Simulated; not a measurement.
# Cs2LiFeC6N6, one structure, two calculations

Cell: a COD entry, its atoms then relaxed with PBE in this cell.

Space group Fm-3m (No. 225); a = 10.5710 Å.

| site | Wyckoff | site symmetry | x | y | z |
| --- | --- | --- | --- | --- | --- |
| Cs | 8c | -43m | 0.2500 | 0.2500 | 0.2500 |
| Li | 4b | m-3m | 0.5000 | 0.5000 | 0.5000 |
| Fe | 4a | m-3m | 0.0000 | 0.0000 | 0.0000 |
| C | 24e | 4m.m | 0.1800 | 0.5000 | 0.5000 |
| N | 24e | 4m.m | 0.2910 | 0.5000 | 0.5000 |

One atom of each set is listed; the run and its k-mesh use a cell of 16 atoms with edges of 7.47, 7.47, 7.47 Å.

First run. All values are calculated (DFT, PBE, plane waves and PAW, scalar-relativistic, collinear spin, 420 eV cutoff, Γ-centred 6×6×6 k-points, Fermi–Dirac smearing 0.05 eV), not measured. Start moments as typed (μB): 3 on each Fe, none on the rest.

| site | V_zz (10²¹ V/m²) | η | m (μB) |
| --- | --- | --- | --- |
| C | -5.14 | 0.00 | -0.01 |
| N | -7.58 | 0.00 | 0.01 |

Second run. The same atoms and settings, except that the gradients are read without the response of the frozen cores to their surroundings (frozen_core: stored), which the first run includes.

Task: What does the second run give?

Result: 

```
site   V_zz     η  change of V_zz  m (μB)
   C  -5.08  0.00           +0.06   -0.01
   N  -7.58  0.00            0.00    0.01
```

The largest change of V_zz is on C, from -5.14 to -5.08. In per cent, |V_zz| changes by -1 on C, 0 on N (all sites that start above 2). Sites without a gradient aren't listed.

The run finds no gap above 0.1 eV (a metal, or nearly one), so the gradients can move by 10 % or more with the k-mesh. Semilocal functionals can leave a metal where correlation in the d or f shell opens a gap in the real compound, and that would change the values at and beside Fe. The database entry as given showed forces above 3 eV/Å or a pressure above 30 GPa, though relaxing it moves no atom far. The run lost most of its start moments on Fe; a state with other moments may lie lower. All moments are parallel here, as the start or the cell imposes; many such compounds order antiparallel, where fields and spin densities carried over to other atoms largely cancel. The magnetic order is the one that the run reached from its start moments, not necessarily the measured one.

Run times: of two timed runs behind this (inputs of 16 atoms), the shorter took 74 s of wall time and the longer 2.8 min, on one thread of Arm Neoverse V2. Launch command: `dft run input.yaml --threads 1 --pin off --max-ram 3072MiB --backend cpu --events-out ev --progress --plain --runs-dir out`. The hosts were shared, so the times are rough. The program was a development build.
